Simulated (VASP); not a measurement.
The system is LiC.

```
Li C
1.0
    -1.82600    2.41560    2.71720
     1.82600   -2.41560    2.71720
     1.82600    2.41560   -2.71720
Li C
2 2
Direct
  0.73600 0.23600 0.50000
  0.26400 0.76400 0.50000
  0.12690 0.00000 0.12690
  0.87310 0.00000 0.87310
```

```yaml
Program: VASP 6.6.1
Task: relaxation of cell and atoms
Functional: PBE
Potentials_or_basis: VASP PAW PBE potentials, release 64 (Li_sv, C)
Cutoff: 600 eV
k_mesh: 6 × 6 × 6
Occupations: gaussian, width 0.1 eV
Spin: no spin polarisation
```

At the start: pressure 2.7 GPa; volume 11.99 Å³/atom.

**Question.** Where does the relaxation end?

**Answer.** Over 8 steps the energy falls by 12.5 meV/atom and the volume is 11.69 Å³/atom (-2.4 %); space group Immm (No. 71, to 0.05 Å).

Step by step:
| step | energy change (eV) | largest force (eV/Å) | pressure (GPa) | volume (Å³) |
| --- | --- | --- | --- | --- |
| 1 | 0.0000 | 2.8682 | 2.66 | 47.94 |
| 2 | 1.9159 | 9.7522 | -15.67 | 49.31 |
| 3 | -0.0406 | 0.8587 | -2.09 | 48.10 |
| 4 | -0.0455 | 0.2270 | -1.26 | 48.06 |
| 5 | -0.0459 | 0.0444 | -0.95 | 48.05 |
| 6 | -0.0459 | 0.0458 | -0.90 | 48.04 |
| 7 | -0.0481 | 0.0407 | -0.59 | 47.65 |
| 8 | -0.0501 | 0.0320 | 0.15 | 46.77 |

Final structure:
```yaml
crystal:
  lattice:
    - [-1.81049, 2.40588, 2.68459]
    - [1.81049, -2.40588, 2.68459]
    - [1.81049, 2.40588, -2.68459]
  atoms:
    - { symbol: Li, position: [0.73707, 0.23707, 0.50000] }
    - { symbol: Li, position: [0.26293, 0.76293, 0.50000] }
    - { symbol: C, position: [0.13075, 0.00000, 0.13075] }
    - { symbol: C, position: [0.86925, 0.00000, 0.86925] }
```

Cost: the PBE cell relaxation behind this (4 atoms in its input) needed 2.3 min of wall time on one MPI rank of Intel Xeon Platinum 8375C (Ice Lake). Launch command: `mpirun -np 1 vasp_std > vasp.out`. The host was shared with other jobs.
